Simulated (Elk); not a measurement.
Files that Elk wrote for HoPd3, in atomic units. Level of theory: DFT, PBE, all-electron APW+lo, Dirac cores, scalar-relativistic bands (Elk 11.2.3 with local patches).

```xyz
4
Lattice="4.0791 0.0000 0.0000 0.0000 4.0791 0.0000 0.0000 0.0000 4.0791" Properties=species:S:1:pos:R:3 pbc="T T T"
Ho    0.0000    0.0000    0.0000
Pd    2.0396    0.0000    2.0396
Pd    0.0000    2.0396    2.0396
Pd    2.0396    2.0396    0.0000
```

The cell is the one relaxed in the Materials Project (mp-1979), not relaxed further here; entries there can be hypothetical.

The runs use a Γ-centred 8×8×8 k mesh, Fermi–Dirac smearing of 0.0272 eV, R·Kmax = 8 on the mean sphere radius, lmax = 10, spin-polarised from start moments Ho1 up, ending with a cell moment of 3.93 μB; no run of a second program bears this one out, and levels, gaps and moments can depend on Elk's basis and start.

Semilocal functionals without a Hubbard term describe localised f shells poorly; where the shell is localised, the real material differs.

LSJ.OUT

```
Expectation values are computed only over the muffin-tin
Species : 1 (Ho)
 atom : 1
  L :   0.7738771372E-18  0.1072857490E-16 -0.6662354587E-15
  S :    0.000000000       0.000000000       1.909942145    
  J :   0.7738771372E-18  0.1072857490E-16   1.909942145    
Species : 2 (Pd)
 atom : 1
  L :  -0.1388755165E-18 -0.1775054523E-17  0.6672993321E-15
  S :    0.000000000       0.000000000      0.1219508871E-01
  J :  -0.1388755165E-18 -0.1775054523E-17  0.1219508871E-01
 atom : 2
  L :   0.1775054523E-17  0.1388755165E-18 -0.1111259793E-14
  S :    0.000000000       0.000000000      0.1219508871E-01
  J :   0.1775054523E-17  0.1388755165E-18  0.1219508871E-01
 atom : 3
  L :   0.1388750206E-18 -0.1058066357E-14  0.1558540623E-18
  S :    0.000000000       0.000000000      0.1219508871E-01
  J :   0.1388750206E-18 -0.1058066357E-14  0.1219508871E-01
```

EVALCORE.OUT

```
Species :    1 (Ho), atom :    1
 n =  1, l =  0, k =  1 :   -2036.921510    
 n =  2, l =  0, k =  1 :   -340.2262689    
 n =  2, l =  1, k =  1 :   -323.7704016    
 n =  2, l =  1, k =  2 :   -292.2776298    
 n =  3, l =  0, k =  1 :   -75.73510029    
 n =  3, l =  1, k =  1 :   -68.54250651    
 n =  3, l =  1, k =  2 :   -61.96485176    
 n =  3, l =  2, k =  2 :   -49.64615365    
 n =  3, l =  2, k =  3 :   -48.20939051    
 n =  4, l =  0, k =  1 :   -14.68210489    
 n =  4, l =  1, k =  1 :   -11.82571702    
 n =  4, l =  1, k =  2 :   -10.34660694    
 n =  4, l =  2, k =  2 :   -5.645800223    
 n =  4, l =  2, k =  3 :   -5.376697326    
Species :    2 (Pd), atom :    1
 n =  1, l =  0, k =  1 :   -887.2378835    
 n =  2, l =  0, k =  1 :   -129.1953711    
 n =  2, l =  1, k =  1 :   -119.8071948    
 n =  2, l =  1, k =  2 :   -113.9490881    
 n =  3, l =  0, k =  1 :   -22.98810504    
 n =  3, l =  1, k =  1 :   -19.28341333    
 n =  3, l =  1, k =  2 :   -18.26219450    
 n =  3, l =  2, k =  2 :   -11.70522670    
 n =  3, l =  2, k =  3 :   -11.50157928    
Species :    2 (Pd), atom :    2
 n =  1, l =  0, k =  1 :   -887.2378835    
 n =  2, l =  0, k =  1 :   -129.1953711    
 n =  2, l =  1, k =  1 :   -119.8071948    
 n =  2, l =  1, k =  2 :   -113.9490881    
 n =  3, l =  0, k =  1 :   -22.98810504    
 n =  3, l =  1, k =  1 :   -19.28341333    
 n =  3, l =  1, k =  2 :   -18.26219450    
 n =  3, l =  2, k =  2 :   -11.70522670    
 n =  3, l =  2, k =  3 :   -11.50157928    
Species :    2 (Pd), atom :    3
 n =  1, l =  0, k =  1 :   -887.2378835    
 n =  2, l =  0, k =  1 :   -129.1953711    
 n =  2, l =  1, k =  1 :   -119.8071948    
 n =  2, l =  1, k =  2 :   -113.9490881    
 n =  3, l =  0, k =  1 :   -22.98810504    
 n =  3, l =  1, k =  1 :   -19.28341333    
 n =  3, l =  1, k =  2 :   -18.26219450    
 n =  3, l =  2, k =  2 :   -11.70522670    
 n =  3, l =  2, k =  3 :   -11.50157928
```

LINENGY.OUT

```
Species : 1 (Ho), atom : 1
 APW functions :
  l = 0, energy derivative = 0 :   0.1500000000    
  l = 1, energy derivative = 0 :   0.1500000000    
  l = 2, energy derivative = 0 :   0.1500000000    
  l = 3, energy derivative = 0 :   0.1500000000    
  l = 4, energy derivative = 0 :   0.1500000000    
  l = 5, energy derivative = 0 :   0.1500000000    
  l = 6, energy derivative = 0 :   0.1500000000    
  l = 7, energy derivative = 0 :   0.1500000000    
  l = 8, energy derivative = 0 :   0.1500000000    
  l = 9, energy derivative = 0 :   0.1500000000    
  l = 10, energy derivative = 0 :   0.1500000000    
 local-orbital functions :
  l.o. = 1, l = 0, energy derivative = 0 :   0.1500000000    
  l.o. = 1, l = 0, energy derivative = 1 :   0.1500000000    
  l.o. = 2, l = 1, energy derivative = 0 :   0.1500000000    
  l.o. = 2, l = 1, energy derivative = 1 :   0.1500000000    
  l.o. = 3, l = 2, energy derivative = 0 :   0.1500000000    
  l.o. = 3, l = 2, energy derivative = 1 :   0.1500000000    
  l.o. = 4, l = 3, energy derivative = 0 :   0.1500000000    
  l.o. = 4, l = 3, energy derivative = 1 :   0.1500000000    
  l.o. = 5, l = 3, energy derivative = 0 :   0.1500000000    
  l.o. = 5, l = 3, energy derivative = 0 :   0.2688130684    
  l.o. = 6, l = 0, energy derivative = 0 :   0.1500000000    
  l.o. = 6, l = 0, energy derivative = 0 :   -1.402566322    
  l.o. = 7, l = 1, energy derivative = 0 :   0.1500000000    
  l.o. = 7, l = 1, energy derivative = 0 :  -0.4687146821    
  l.o. = 8, l = 3, energy derivative = 0 :   0.1500000000    
  l.o. = 8, l = 3, energy derivative = 1 :   0.1500000000    
  l.o. = 8, l = 3, energy derivative = 2 :   0.1500000000    
Species : 2 (Pd), atom : 1
 APW functions :
  l = 0, energy derivative = 0 :   0.1500000000    
  l = 1, energy derivative = 0 :   0.1500000000    
  l = 2, energy derivative = 0 :   0.1500000000    
  l = 3, energy derivative = 0 :   0.1500000000    
  l = 4, energy derivative = 0 :   0.1500000000    
  l = 5, energy derivative = 0 :   0.1500000000    
  l = 6, energy derivative = 0 :   0.1500000000    
  l = 7, energy derivative = 0 :   0.1500000000    
  l = 8, energy derivative = 0 :   0.1500000000    
  l = 9, energy derivative = 0 :   0.1500000000    
  l = 10, energy derivative = 0 :   0.1500000000    
 local-orbital functions :
  l.o. = 1, l = 0, energy derivative = 0 :   0.1500000000    
  l.o. = 1, l = 0, energy derivative = 1 :   0.1500000000    
  l.o. = 2, l = 1, energy derivative = 0 :   0.1500000000    
  l.o. = 2, l = 1, energy derivative = 1 :   0.1500000000    
  l.o. = 3, l = 2, energy derivative = 0 :   0.1500000000    
  l.o. = 3, l = 2, energy derivative = 1 :   0.1500000000    
  l.o. = 4, l = 0, energy derivative = 0 :   0.1500000000    
  l.o. = 4, l = 0, energy derivative = 0 :   -2.752355534    
  l.o. = 5, l = 1, energy derivative = 0 :   0.1500000000    
  l.o. = 5, l = 1, energy derivative = 0 :   -1.492547161    
  l.o. = 6, l = 2, energy derivative = 0 :   0.1500000000    
  l.o. = 6, l = 2, energy derivative = 0 :   0.3068365403    
Species : 2 (Pd), atom : 2
 APW functions :
  l = 0, energy derivative = 0 :   0.1500000000    
  l = 1, energy derivative = 0 :   0.1500000000    
  l = 2, energy derivative = 0 :   0.1500000000    
  l = 3, energy derivative = 0 :   0.1500000000    
  l = 4, energy derivative = 0 :   0.1500000000    
  l = 5, energy derivative = 0 :   0.1500000000    
  l = 6, energy derivative = 0 :   0.1500000000    
  l = 7, energy derivative = 0 :   0.1500000000    
  l = 8, energy derivative = 0 :   0.1500000000    
  l = 9, energy derivative = 0 :   0.1500000000    
  l = 10, energy derivative = 0 :   0.1500000000    
 local-orbital functions :
  l.o. = 1, l = 0, energy derivative = 0 :   0.1500000000    
  l.o. = 1, l = 0, energy derivative = 1 :   0.1500000000    
  l.o. = 2, l = 1, energy derivative = 0 :   0.1500000000    
  l.o. = 2, l = 1, energy derivative = 1 :   0.1500000000    
  l.o. = 3, l = 2, energy derivative = 0 :   0.1500000000    
  l.o. = 3, l = 2, energy derivative = 1 :   0.1500000000    
  l.o. = 4, l = 0, energy derivative = 0 :   0.1500000000    
  l.o. = 4, l = 0, energy derivative = 0 :   -2.752355534    
  l.o. = 5, l = 1, energy derivative = 0 :   0.1500000000    
  l.o. = 5, l = 1, energy derivative = 0 :   -1.492547161    
  l.o. = 6, l = 2, energy derivative = 0 :   0.1500000000    
  l.o. = 6, l = 2, energy derivative = 0 :   0.3068365403    
Species : 2 (Pd), atom : 3
 APW functions :
  l = 0, energy derivative = 0 :   0.1500000000    
  l = 1, energy derivative = 0 :   0.1500000000    
  l = 2, energy derivative = 0 :   0.1500000000    
  l = 3, energy derivative = 0 :   0.1500000000    
  l = 4, energy derivative = 0 :   0.1500000000    
  l = 5, energy derivative = 0 :   0.1500000000    
  l = 6, energy derivative = 0 :   0.1500000000    
  l = 7, energy derivative = 0 :   0.1500000000    
  l = 8, energy derivative = 0 :   0.1500000000    
  l = 9, energy derivative = 0 :   0.1500000000    
  l = 10, energy derivative = 0 :   0.1500000000    
 local-orbital functions :
  l.o. = 1, l = 0, energy derivative = 0 :   0.1500000000    
  l.o. = 1, l = 0, energy derivative = 1 :   0.1500000000    
  l.o. = 2, l = 1, energy derivative = 0 :   0.1500000000    
  l.o. = 2, l = 1, energy derivative = 1 :   0.1500000000    
  l.o. = 3, l = 2, energy derivative = 0 :   0.1500000000    
  l.o. = 3, l = 2, energy derivative = 1 :   0.1500000000    
  l.o. = 4, l = 0, energy derivative = 0 :   0.1500000000    
  l.o. = 4, l = 0, energy derivative = 0 :   -2.752355534    
  l.o. = 5, l = 1, energy derivative = 0 :   0.1500000000    
  l.o. = 5, l = 1, energy derivative = 0 :   -1.492547161    
  l.o. = 6, l = 2, energy derivative = 0 :   0.1500000000    
  l.o. = 6, l = 2, energy derivative = 0 :   0.3068365403
```

(1) The reference level, the Fermi level, lies at 0.32676 Ha. How far below it, in eV, is the 3d3/2 level of the first atom?

Results:

(1) 1359.8 eV.

The Elk run behind this (4 atoms in its input) needed 11 min on one thread (processor not recorded).
